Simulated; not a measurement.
Relaxed sheet of SnS$_{2}$, cell area A = 11.631 Å²:

```
CELL_PARAMETERS angstrom
3.66478 0.00000 0.00000
-1.83239 3.17380 0.00000
0.00000 0.00000 31.91229
ATOMIC_POSITIONS crystal
S 0.33333 0.66667 0.45349
Sn 0.00000 0.00000 0.50000
S 0.66667 0.33333 0.54651
```

Method: DFT PBE+D3(BJ), scalar-relativistic, plane waves, PAW. Plane waves to 420 eV, a k mesh through Γ of 9×9×1 on the computed 3-atom cell and Gaussian smearing (0.02 eV); no spin polarisation. The sheet is isolated along c (Coulomb cut-off).

Under strain along y with x held, atoms relaxed, stress positive in compression; ΔE is the free energy at this smearing, of which the stress is the derivative:

```csv
strain (%),σxx (N/m),σyy (N/m),ΔE (meV/cell),thickness (Å)
-2,0.369,1.554,10.94,2.993
+2,-0.321,-1.386,10.40,2.942
```

Q: Which in-plane elastic constants follow from the stresses?

A: Central differences over Δε = 0.04 give C22 = 73.5 N/m from the stress along the strain and C12 = 17.2 N/m from the stress across it. The sheet is hexagonal, so C22 = C11: Poisson's ratio is C12/C11 = 0.23, Young's modulus (C11² − C12²)/C11 = 69 N/m and the shear modulus (C11 − C12)/2 = 28.1 N/m.

Q: Do the energies agree?

A: The second difference [ΔE(−ε) + ΔE(+ε)]/(A·ε²) = (10.94 + 10.40) meV/(11.631 Å² × 0.0004) × 16.02 N/m per eV/Å² = 73.5 N/m should equal C22 = 73.5 N/m; they differ by 0.0 %, so the two routes agree. The stress in compression and in tension differ in size because of the third-order constants.

Q: The unstrained thickness between the outer atoms is 2.968 Å. How does it respond?

A: d ln t/dε = (2.942 − 2.993)/(2.968 × 0.04) = -0.43: the sheet thins as it is stretched, as its bonds turn towards the plane.

The SnS₂ sheet is fairly compliant in its plane, well below graphene and also softer than MoS₂. The bonding suggests why: Sn(IV) has a filled d shell and binds sulfur through polar s–p bonds, without the metal d covalency that stiffens MoS₂, and the pyramidal sulfur atoms let part of the strain go into bond angles. The thickness response of -0.43 shows that this hinge motion is only part of the deformation. With rigid Sn–S bonds in this geometry the sheet would have to thin considerably more, so the bonds also lengthen on average under tension. The larger stress in compression fits the usual anharmonicity, with repulsion rising faster on shortening than attraction does on stretching.

With C11 positive and larger than C12, the sheet resists any small homogeneous in-plane strain, and its linear in-plane response is isotropic by symmetry. Neither the breaking strain nor the bending stiffness follows from these constants.

Wall times with 3 atoms in the input, where recorded: PBE+D3(BJ) cell relaxation (2 runs), 7 to 28 s each on 1 to 2 threads; PBE+D3(BJ) relaxation (3 runs), 73 to 94 s each on one thread. They ran on Arm Neoverse V2 or Intel Xeon 6975P-C (Granite Rapids), where recorded. This isn't a like-for-like benchmark. Some hosts were shared, and the program was a development build.
